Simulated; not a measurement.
Input and command of a calculation (plane waves; scalar-relativistic PAW potentials unless the input names others):

```yaml
crystal:
  lattice:
    - [-1.4016068388, 2.4649234227, 3.3810743196]
    - [-1.4016068388, -2.4649234227, 3.3810743196]
    - [2.867743478, 0.0, 3.3594911955]
  atoms:
    - { symbol: C, position: [0.584349941, 0.6041865139, 0.826329328] }
    - { symbol: C, position: [0.0855306496, 0.110162788, 0.818884326] }
    - { symbol: C, position: [0.0962484218, 0.6029706614, 0.3382179588] }
    - { symbol: C, position: [0.5769691212, 0.110217706, 0.3275318478] }
    - { symbol: C, position: [0.4197473409, 0.4251763026, 0.1523895119] }
    - { symbol: C, position: [0.923393131, 0.9556459464, 0.1652856642] }
    - { symbol: C, position: [0.9103381875, 0.4251326914, 0.6617158678] }
    - { symbol: C, position: [0.4272549544, 0.945219952, 0.6691951337] }
    - { symbol: O, position: [0.1324182526, -0.105795895, 0.3737836952] }
  host:
    lattice:
      - [2.1346751584, -1.2324617114, -0.010791562]
      - [2.1346751584, 1.2324617114, -0.010791562]
      - [-1.4016068388, 0.0, 3.3810743196]
    atoms:
      - { symbol: C, position: [0.833371533, 0.833371533, 0.0001140594] }
      - { symbol: C, position: [0.166628467, 0.166628467, 0.9998859406] }
basis:
  ecutwfc: 420
  xc_grid: 2
kpoints:
  mp_grid: { grid: [4, 4, 4], shift: [0.5, 0.5, 0.5] }
hamiltonian:
  xc: pbe
  dispersion: d3bj
  hubbard: { sites: [{ species: O, l: f, u_eff: 4.0 }] }
scf:
  occupations: { method: gaussian, width: 0.01 }
  max_iter: 75
output:
  forces: true
  eigenvalues: true
```

```bash
dft run input.yaml --threads 4 --pin off --max-ram 10240MiB --backend cpu --events-out ev --progress --plain --runs-dir out
```

Question: What will the program do with this input?

Answer: The program refuses it, because of a U on a shell that isn't there (hamiltonian.hubbard: not typed → {"sites": [{"species": "O", "l": "f", "u_eff": 4.0}]}). Without that key it is accepted.

Abridged log:
```
Error: inconsistent input (hamiltonian.hubbard.sites[].l, hamiltonian.hubbard.sites[].shell): the file of O doesn't list 4f, and it can't be added: PBE doesn't bind the shell 4f of the free atom, whose level lies at +1.15 eV. Type an atom or ion with it (hamiltonian.pseudopotentials.projection_atoms), take another file or name another shell
```